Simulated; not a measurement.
**Equilibrium volume of TiAu by functional**

```
Ti Au
1.0
     3.25400    0.00000    0.00000
     0.00000    3.25400    0.00000
     0.00000    0.00000    3.25400
Ti Au
1 1
Direct
  0.50000 0.50000 0.50000
  0.00000 0.00000 0.00000
```

Conventional cell: a = 3.254 Å, b = 3.254 Å, c = 3.254 Å, α = 90.00°, β = 90.00°, γ = 90.00°. Ti (atom 1) is surrounded by 8 Au at 2.82 Å. Au (atom 2) has 8 Ti at 2.82 Å as nearest neighbours.

The cell is COD entry 1510312, as deposited and not checked against the literature; nothing was relaxed.

Spin polarisation is left out, and whether a magnetic state lies lower isn't shown here.

No spin–orbit coupling, which matters for the heavy atoms here.

All-electron LAPW, scalar-relativistic.

Numerical set-up: a Γ-centred 10×10×10 k mesh, Fermi–Dirac smearing of 0.08 eV, basis error target 1 meV/atom, no spin polarisation.

With PBE, a Birch–Murnaghan fit over five volumes gives V0 = 17.40 Å³/atom, B0 = 140.3 GPa and B0′ = 4.77. At the listed cell (17.23 Å³/atom) the functionals give these pressures:

```csv
functional,P (GPa)
PBE,1.41
LDA,-8.96
PBEsol,-4.79
r²SCAN,-1.55
```

(1) Taking the stiffness at this cell, B = B0 + B0′P = 147.0 GPa, to hold for all functionals, estimate each one's zero-pressure volume for this shape.

(2) A second LDA run at V/V(cell) = 1.04 gives -13.48 GPa. Use both LDA points to improve its estimate.

Results:

(1) Murnaghan's form from the cell, V0 = V (1 − B0′P/B)^(−1/B0′), gives LDA 16.33, PBEsol 16.71, r²SCAN 17.05 Å³/atom, against 17.40 for PBE; in length, LDA -2.1 %, PBEsol -1.3 %, r²SCAN -0.7 % from PBE. Each functional's own stiffness differs, by 20 to 30 % at times, and the shifts of volume are uncertain by as much.

(2) The mean modulus over that step is −ΔP/Δln V = 115 GPa. A Murnaghan curve with the same B0′ through both points has B0 = 169 GPa and V0 = 16.21 Å³/atom, which replaces the first estimate of 16.33.

Cost: 9 timed runs behind this (inputs of 2 atoms) needed 11 to 30 s of wall time each (median 19 s), on one thread of AMD EPYC 7R13 (Zen 3), where recorded. Launch command: `dft run input.yaml --threads 1 --pin off --max-ram 2048MiB --backend cpu --events-out ev --progress --plain --runs-dir out`. Some hosts were shared, and the program was a development build.
